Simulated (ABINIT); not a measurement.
TiPd:

```xyz
2
Lattice="3.1800 0.0000 0.0000 0.0000 3.1800 0.0000 0.0000 0.0000 3.1800" Properties=species:S:1:pos:R:3 pbc="T T T"
Pd    0.0000    0.0000    0.0000
Ti    1.5900    1.5900    1.5900
```

Base run:

- Program: ABINIT 10.8.3 (patched build)
- Functional: HCTH407
- Potentials or basis: JTH PAW PBE v2.0
- Cutoff: 599 eV
- k mesh: 8 × 8 × 8
- Occupations: fermi-dirac, width 0.05 eV
- Spin: no spin polarisation

Its results: band gap on the k mesh none (metal or under the smearing width); pressure -0.8 GPa.

The run is repeated on the same cell with these changes: functional from HCTH407 to BLYP. What comes out?

Band gap on the k mesh none (metal or under the smearing width); pressure 6.1 GPa.

Caveats: the PAW data sets were made with another functional, which shifts forces and pressure a little.

Wall time of the runs with 2 atoms in the input: BLYP band structure, 84 s; HCTH407 band structure, 1.7 min. They ran on one thread of Arm Neoverse V1. Each time covers all that its run computed. The hosts were shared, so the times are rough.
